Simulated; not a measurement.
## Quadrupolar parameters in Ta3N5 at a changed volume

The cell is a diffraction structure from the COD, relaxed with PBE at fixed cell and then changed (volume scaled by 1.06, ions relaxed).

Space group Cmcm (No. 63); a = 3.9624, b = 10.4121, c = 10.4637 Å.

```csv
site,Wyckoff,site symmetry,x,y,z
Ta1,4c,m2m,0.5000,0.6983,0.2500
Ta3,8f,m..,0.5000,0.6332,0.5591
N7,4c,m2m,0.5000,0.2618,0.2500
N9,8f,m..,0.5000,0.5471,0.1180
N13,8f,m..,0.5000,0.8083,0.0749
```

One atom of each set is listed; the run and its k-mesh use a cell of 16 atoms with edges of 5.57, 5.57, 10.46 Å.

Method: Kohn–Sham DFT, PBE, plane waves and PAW, scalar-relativistic, 420 eV cutoff, Γ-centred 8×8×3 k-points, Fermi–Dirac smearing 0.02 eV.

Conventions: |V_zz| ≥ |V_yy| ≥ |V_xx|, η = (V_xx − V_yy)/V_zz, C_Q = eQV_zz/h.

Ta-181: I = 7/2, Q = 3170 mb; ¹⁴N: I = 1, Q = 20.44 mb. Q values from Pyykkö, Mol. Phys. 116, 1328 (2018).

Problem. Give the quadrupolar parameters of the distinct sites.

Solution. 

```json
{"site": "Ta1", "atoms": "2", "first shell": "6 N at 2.09–2.16 Å", "V_zz (10²¹ V/m²)": "-9.86", "η": "0.35", "C_Q (MHz)": "-755"}
{"site": "Ta3", "atoms": "4", "first shell": "6 N at 1.98–2.30 Å", "V_zz (10²¹ V/m²)": "9.14", "η": "0.27", "C_Q (MHz)": "701"}
{"site": "N7", "atoms": "2", "first shell": "4 Ta at 2.09–2.28 Å", "V_zz (10²¹ V/m²)": "0.88", "η": "0.21", "C_Q (MHz)": "0.433"}
{"site": "N9", "atoms": "4", "first shell": "3 Ta at 1.98–2.09 Å", "V_zz (10²¹ V/m²)": "-2.29", "η": "0.79", "C_Q (MHz)": "-1.13"}
{"site": "N13", "atoms": "4", "first shell": "4 Ta at 2.08–2.30 Å", "V_zz (10²¹ V/m²)": "0.66", "η": "0.61", "C_Q (MHz)": "0.327"}
```

Without spin–orbit coupling the gradients at and beside Ta can be off by some per cent, at some sites by more. With these PAW files V_zz is typically within 2 to 3 % of all-electron values, but misses above 10 % occur on Ta. At this changed cell the PBE pressure is -8 GPa.

The relaxation (6 steps) took 45 s of wall time (2.9 min of CPU time) and 1.1 GiB at its peak, on 4 threads of Arm Neoverse V2 (aarch64; 8 cores open to the job, memory cap 8.0 GiB, no GPU), a shared host with a load of 0.4 a core.
